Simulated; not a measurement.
CSO:

```
S O C
1.0
     2.60072   -3.62786    0.00000
     2.60072    3.62786    0.00000
    -0.93099    0.00000    4.14162
S O C
1 1 1
Direct
  0.31168 0.31168 0.99850
  0.78374 0.78374 0.43643
  0.58039 0.58039 0.24835
```

The cell comes from a database or a generator and needn't be the stable form of this composition.

Base run:

| Item | Value |
| --- | --- |
| Program | unnamed code |
| Functional | r2SCAN |
| Potentials or basis | built-in PAW |
| Cutoff | 500 eV (not typed: the program's choice for these potentials) |
| k mesh | 7 × 7 × 7 |
| Occupations | fermi-dirac, width 0.05 eV |
| Spin | no spin polarisation |

Its results: band gap on the k mesh 5.37 eV, indirect (least direct gap 5.45 eV); pressure -1.7 GPa; largest force 1.654 eV/Å.

Task: The run is repeated on the same cell with these changes: functional from r2SCAN to LDA; cutoff from 500 eV (not typed: the program's choice for these potentials) to 420 eV (not typed: the program's choice for these potentials). What comes out?

Result: Band gap on the k mesh 4.78 eV, indirect (least direct gap 4.86 eV); pressure -2.2 GPa; largest force 1.479 eV/Å.

r2SCAN gives the wider gap, since meta-GGAs in the generalised Kohn-Sham scheme recover part of the derivative discontinuity.

Caveats: the PAW data sets come from PBE, with cores solved anew for the run's functional, which leaves a small shift of forces and pressure; forces of over 1 eV/Å show positions far from the minimum, so gaps and moduli don't describe the material at rest.

Wall time of the runs with 3 atoms in the input: r2SCAN band structure, 11 s on 2 threads of Intel Xeon 6975P-C (Granite Rapids); LDA band structure, 15 s on one thread of Intel Xeon at 2.3 GHz. Launch command of the longer: `dft run input.yaml --threads 1 --pin off --max-ram 3584MiB --backend cpu --events-out ev --progress --plain --runs-dir out`. The times give a sense of scale, and aren't a controlled comparison. The hosts were shared, so the times are rough. The program was a development build.
